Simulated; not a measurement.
**CH₂F₂ on several surfaces: where does it stick?**

Plane-wave DFT, PBE+D3(BJ), scalar-relativistic PAW potentials, cutoff 420 eV, no spin-orbit coupling; no spin polarisation. One CH₂F₂ on the relaxed slab of each surface, relaxed from 2 to 3 starts; the lowest end is kept. E_ads counts from the clean slab and the free molecule, negative is bound, no zero-point or thermal terms.

```csv
surface,area per molecule (Å²),slab thickness (Å)
"SnO₂ (P4_2/mnm)(110), top plane O",44,6.0
"GaN (P6_3mc)(100), top plane GaN",33,6.5
"Ti (P6_3/mmc)(001), top plane Ti",29,6.9
```

Question: Order the surfaces by binding, and say what becomes of the molecule.

Answer:
| surface | E_ads (eV) | ends as | lowest atom over the slab (Å) |
| --- | --- | --- | --- |
| SnO₂ (P4_2/mnm)(110), top plane O | -0.64 | one piece | 1.10 |
| GaN (P6_3mc)(100), top plane GaN | -0.52 | one piece | 1.77 |
| Ti (P6_3/mmc)(001), top plane Ti | -0.36 | one piece | 2.25 |

Question: What does that mean for selective growth or etching at 600 K?

Answer: Where it stays in one piece the residence time is τ = 10⁻¹³ s × exp(−E_ads/k_BT): SnO₂ (P4_2/mnm)(110), top plane O 10^-8 s, GaN (P6_3mc)(100), top plane GaN 10^-9 s, Ti (P6_3/mmc)(001), top plane Ti 10^-10 s. The spread of 0.28 eV between the strongest and the weakest surface is 5 k_BT, which favours SnO₂ (P4_2/mnm)(110), top plane O. Selectivity in a process also hangs on barriers, coverage, defects and the groups that really cover the surface; few starts were tried, so lower ends can exist.

Spin was left out for Ti (P6_3/mmc)(001), top plane Ti, where a magnetic state may lie lower. Slabs are thin, meshes coarse (errors of a tenth or two of an eV), and their faces ideal or simply closed, not reconstructed as in a reactor.

Cost: about 490 core-minutes for the runs cited, on Intel Xeon 6975P-C (Granite Rapids), Intel Xeon Processor @ 2.70GHz, Intel Xeon Platinum 8259CL (Skylake/Cascade Lake) (shared hosts).